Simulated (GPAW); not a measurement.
Cd2SeS:

```
CELL_PARAMETERS angstrom
4.29765 0.00000 0.00000
-2.14883 3.72188 0.00000
0.00000 0.00000 7.00787
ATOMIC_POSITIONS crystal
Cd 0.33333 0.66667 0.00964
Cd 0.00000 0.00000 0.49023
Se 0.33333 0.66667 0.62575
S 0.00000 0.00000 0.12238
```

The cell comes from a database or a generator and needn't be the stable form of this composition.

Base run:

- Program: GPAW 26.7.0
- Functional: PBEsol
- Potentials or basis: PAW data sets generated in the run's folder for this functional
- Cutoff: 600 eV
- Basis: pw
- k mesh: 6 × 6 × 3
- Occupations: fermi-dirac, width 0.05 eV
- Spin: no spin polarisation

Its results: band gap on the k mesh 0.55 eV, direct; pressure -3.1 GPa; largest force 0.029 eV/Å.

Q: After a change of settings the same cell gave: band gap on the k mesh 1.12 eV, direct; pressure -1.8 GPa; largest force 0.021 eV/Å. Which change was it?
A. functional from PBEsol to LDA; potentials or basis from PAW data sets generated in the run's folder for this functional to the program's PAW data sets (release 1.2.1) made for this functional
B. functional from PBEsol to r2SCAN; potentials or basis from PAW data sets generated in the run's folder for this functional to GPAW PAW data sets (gpaw-data 1.2.1)
C. k mesh from 6 × 6 × 3 to 7 × 7 × 4
D. functional from PBEsol to LDA; potentials or basis from PAW data sets generated in the run's folder for this functional to the program's PAW data sets (release 1.2.1) made for this functional; cutoff from 600 eV to 450 eV

A: B.

Caveats: the PAW data sets were made with another functional, which shifts forces and pressure a little (some runs).

Not every run made on this cell is shown here.

Wall-clock times with 4 atoms in the input: LDA single point, 22 s; PBEsol single point, 51 s; PBEsol band structure, 2.5 min; LDA band structure, 2.5 min; r2SCAN band structure, 7.3 min. They ran on one thread of Arm Neoverse V2. This isn't a like-for-like benchmark. The hosts were shared with other jobs, which can slow a run.
